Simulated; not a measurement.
Runs of the program on BaAlSiH. The structure is trigonal, space group P3m1 (No. 156). Conventional cell: a = 4.334 Å, b = 4.334 Å, c = 5.263 Å, α = 90.00°, β = 90.00°, γ = 120.00°. Ba (site symmetry 3m) is surrounded by 3 H at 2.60 Å. Si (site symmetry 3m) has 3 Al at 2.54 Å as nearest neighbours. Al (site symmetry 3m) has 1 H at 1.74 Å as nearest neighbours. H (site symmetry 3m) has 1 Al at 1.74 Å as nearest neighbours. The cell comes from a database or a generator and needn't be the stable form of this composition.

```tsv
level	cutoff (eV)	gap on the mesh (eV)	pressure (GPa)	relaxed volume (Å³/atom)	largest force (eV/Å)
revPBE	420	0.90	0.0	(d)	-
RPBE	420	0.92	0.0	21.87	-
BLYP	420	(b)	0.0	22.44	0.01
LDA	420	(c)	0.0	(a)	-
r2SCAN	500	1.11	0.0	21.22	-
PBEsol	420	0.72	0.0	20.30	0.01
```

Alike in all rows: task relaxation of cell and atoms; potentials or basis built-in PAW; no spin polarisation; cell relaxed; k mesh 7 × 7 × 5; smearing fermi-dirac 0.05 eV.

Problem. Estimate the missing entries.

Solution. (a) 19.78; (b) 0.95; (c) 0.70; (d) 21.68.

Caveats: odd divisions of the mesh miss points on the zone boundary, where band edges often lie, so the gap on the mesh can be too wide; the plane-wave basis is chosen anew once the cell has moved, so the energies of steps on either side of that aren't comparable; spin-orbit coupling is left out, which moves the levels of the heavy elements; the PAW data sets come from PBE, with cores solved anew for the run's functional, which leaves a small shift of forces and pressure.

A k mesh can miss the band edges, and the runs leave out spin-orbit coupling on Ba.

Runs at the PBE level aren't shown here.

Wall-clock times with 4 atoms in the input: RPBE cell relaxation, 19 s; revPBE cell relaxation, 20 s; BLYP cell relaxation, 20 s; LDA cell relaxation, 23 s; PBEsol cell relaxation, 23 s; r2SCAN cell relaxation, 46 s. They ran on 2 threads of Intel Xeon Platinum 8259CL (Skylake/Cascade Lake). Launch command: `dft run input.yaml --threads 2 --pin off --max-ram 5632MiB --backend cpu --events-out ev --progress --plain --runs-dir out`. Each time covers all that its run computed. The hosts were shared, and the program was a development build.
